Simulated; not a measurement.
**VCu3S4: constraining the magnetisation**

We look at VCu3S4: an experimental structure (space group P-43m), with 8 atoms per cell. Source: COD entry 1011219; the sample's temperature and pressure aren't taken into account, and it need not be the stable phase.

```xyz
8
Lattice="5.3700 0.0000 0.0000 0.0000 5.3700 0.0000 0.0000 0.0000 5.3700" Properties=species:S:1:pos:R:3 pbc="T T T"
V     0.0000    0.0000    0.0000
Cu    2.6850    0.0000    0.0000
Cu    0.0000    2.6850    0.0000
Cu    0.0000    0.0000    2.6850
S     1.2619    1.2619    1.2619
S     1.2619    4.1081    4.1081
S     4.1081    4.1081    1.2619
S     4.1081    1.2619    4.1081
```

Site labels below count the atoms in this order, from 1.

Computed with a development build ahead of 0.2.0, DFT, PBE+U, PAW, plane waves, scalar-relativistic.

* Hubbard term (Dudarev form): U − J = 4 eV on Cu d; U − J = 3.25 eV on V d, on Löwdin-orthonormalised all-electron atomic orbitals
* Plane-wave cutoff: 420 eV
* k-point mesh: 4×4×4 (Γ-centred)
* Occupations: Fermi–Dirac smearing, 0.1 eV

Moments by site are taken inside atomic spheres; the rest lies between them.

A static U favours moments and orbital order; the result depends on U and need not be the measured state.

For a metal this mesh leaves errors of several meV/atom.

Each run fixes N↑ − N↓ and starts with that moment spread in parallel over the V, Cu atoms; no search for lower states follows. Energies are free energies per cell above the lowest run, the runs with a free moment included. A row is the solution that its start led to, not a proven minimum at that M. The run at M = 0 starts without moments and gives the spin-unpolarised solution; a state with cancelling moments wasn't tried, and may lie lower.

The run at M = 4.00 μB took 14 s on 2 threads of Arm Neoverse V2, with other jobs on the host, peak memory 0.52 GiB.

```tsv
fixed M (μB/cell)	F − F(lowest) (meV/cell)	moments of V1 Cu2 Cu3 Cu4 S5 S6 S7 S8 (μB)
0.00	0	0.00 0.00 0.00 0.00 0.00 0.00 0.00 0.00
2.00	1294	1.12 0.10 0.10 0.10 0.04 0.04 0.04 0.04
4.00	?	?
6.00	5849	2.11 0.34 0.34 0.34 0.29 0.29 0.29 0.29
8.00	9508	2.49 0.41 0.41 0.41 0.44 0.44 0.44 0.44
```

Fill in the row for M = 4.00 μB.

2688 meV; moments V1 1.60, Cu2 0.25, Cu3 0.25, Cu4 0.25, S5 0.18, S6 0.18, S7 0.18, S8 0.18 μB.

With the constraint released: “parallel moments, free total moment [V1 2.00, Cu2 1.00, Cu3 1.00, Cu4 1.00 μB]” ends at 0.00 μB, 0 meV; “parallel moments scaled by 0.1, free total moment [V1 0.20, Cu2 0.10, Cu3 0.10, Cu4 0.10 μB]” ends at 0.00 μB, 0 meV.
